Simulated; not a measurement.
**Zn3P2: the relaxed cell by functional**

The starting cell is an entry of the Crystallography Open Database (1928):

```
Zn P
1.0
     5.68000    0.00000    0.00000
     0.00000    5.68000    0.00000
     0.00000    0.00000    5.68000
Zn P
6 4
Direct
  0.00000 0.50000 0.50000
  0.00000 0.50000 0.00000
  0.50000 0.00000 0.50000
  0.00000 0.00000 0.50000
  0.50000 0.00000 0.00000
  0.50000 0.50000 0.00000
  0.25000 0.25000 0.25000
  0.25000 0.75000 0.75000
  0.75000 0.75000 0.25000
  0.75000 0.25000 0.75000
```

Atoms and cell were relaxed at zero pressure with plane-wave PAW DFT (one set of PAW datasets, made under PBE, for all functionals; 420 eV, r2SCAN 500 eV; 6×6×6 Γ-centred mesh, fermi-dirac occupations of width 0.100 eV; no spin polarisation, no spin-orbit coupling, no dispersion correction), keeping the symmetry (Pn-3m, No. 224).

Problem. Which functional gives the smallest cell, and how wide is the spread?

Solution. The relaxed conventional cells:

| functional | a (Å) | volume (Å³/atom) | formation energy (eV/atom) |
| --- | --- | --- | --- |
| LDA | 5.558 | 17.17 | 0.009 |
| PBEsol | 5.618 | 17.73 | 0.004 |
| PBE | 5.710 | 18.62 | -0.021 |
| r2SCAN | 5.649 | 18.02 | -0.080 |
| the entry | 5.680 | 18.33 | – |

LDA gives the smallest volume and PBE the largest, 8.5 % more, the usual order, since LDA overbinds and PBE's gradient terms loosen the lattice. Against the entry's volume: LDA -6.3 %, PBEsol -3.2 %, PBE +1.6 %, r2SCAN -1.6 %. No verdict is drawn from this: the entry is old or was flagged in a check, so the entry may be off as well as the functionals. The formation energies span 0.09 eV an atom, lowest under r2SCAN.

Caveats: each relaxation keeps the start's symmetry, so a distorted cell may lie lower; computed cells are at 0 K with fixed nuclei, while the entry holds thermal expansion, often some tenths of a per cent in volume and more in soft crystals; an old entry, and the compound itself may be in doubt; formation energies are at zero smearing against the elements' usual phases under the same functional, gases as free molecules, uncorrected.

Time and hardware: 5 timed runs behind this (inputs of 10 atoms) needed 19 to 53 s of wall time each (median 24 s), on 4 threads of Arm Neoverse V1. Launch command: `dft run input.yaml --threads 4 --pin off --max-ram 10240MiB --backend cpu --events-out ev --progress --plain --runs-dir out`. The hosts were shared with other jobs. The program was a development build.
